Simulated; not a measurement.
## All-electron card of RbBr

```
CELL_PARAMETERS angstrom
4.12608 0.00000 0.00000
0.00000 4.12608 0.00000
0.00000 0.00000 4.12608
ATOMIC_POSITIONS crystal
Rb 0.00000 0.00000 0.00000
Br 0.50000 0.50000 0.50000
```

Atom numbers follow the list: Rb1, Br2.

The cell is the one relaxed in the Materials Project (mp-23303), not relaxed further here; entries there can be hypothetical.

All numbers are computed: DFT, r2SCAN, all-electron LAPW, scalar-relativistic; DFT, r2SCAN, PAW with the program's default frozen-core files, scalar-relativistic.

For LAPW: a Γ-centred 7×7×7 k mesh, Fermi–Dirac smearing of 0.03 eV, basis error target 1 meV/atom, no spin polarisation. PAW takes a cutoff of 500 eV at this cell (files made with PBE, cores remade for this functional). The runs share mesh, smearing and spin set-up. Values come from LAPW unless marked.

```json
{
 "Löwdin charges (with 0.06 e of the cell spilling out of the atomic basis, so their sizes and signs hang on that basis)": "Rb1 0.77, Br2 -0.71 e",
 "Pressure at this cell": "0.02 GPa",
 "Volume per atom": "35.12 Å³"
}
```

**Question.** Predict this quantity. Bader charges (from the PAW run).

**Answer.** Rb1 +0.84, Br2 -0.84 e.

**Question.** Band gap: what does the calculation give?

**Answer.** 4.83 eV, indirect from M (0.5, 0.5, 0) to Γ.

**Question.** Give the computed value. Smallest direct gap on the path.

**Answer.** 4.98 eV.

Time and hardware: of two timed runs behind this (inputs of 2 atoms), the shorter needed 12 s of wall time and the longer 15 s, on one thread (processor not recorded). The program was a development build.
